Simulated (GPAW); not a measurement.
In:

```xyz
1
Lattice="-1.8825 1.8825 1.8825 1.8825 -1.8825 1.8825 1.8825 1.8825 -1.8825" Properties=species:S:1:pos:R:3 pbc="T T T"
In    0.0000    0.0000    0.0000
```

This isn't the form of In at room conditions, which is tetragonal.

- Program: GPAW 26.7.0
- Task: relaxation of cell and atoms
- Functional: revPBE
- Potentials or basis: the program's PAW data sets (release 1.2.1) made for this functional
- Cutoff: 600 eV
- Basis: pw
- k mesh: 10 × 10 × 10
- Occupations: fermi-dirac, width 0.05 eV
- Spin: no spin polarisation

At the start: pressure 2.3 GPa; volume 26.69 Å³/atom.

Problem. How do energy, volume and symmetry change on relaxing?

Solution. Over 4 steps the energy falls by 13.3 meV/atom and the volume is 28.47 Å³/atom (+6.7 %); space group Im-3m (No. 229, to 0.05 Å).

Step by step:
```
step  energy change (eV)  largest force (eV/Å)  pressure (GPa)  volume (Å³)
   1              0.0000                0.0000            2.34        26.69
   2             -0.0058                0.0000            1.67        27.14
   3             -0.0132                0.0000            0.12        28.37
   4             -0.0133                0.0000            0.01        28.47
```

Final structure:
```
In
1.0
    -1.92364    1.92364    1.92364
     1.92364   -1.92364    1.92364
     1.92364    1.92364   -1.92364
In
1
Direct
  0.00000 0.00000 0.00000
```

Caveat: the real-space grid changes only in steps as the cell moves.

Cost: the revPBE cell relaxation behind this took 53 s on one thread of Arm Neoverse N1. The host was shared with other jobs.
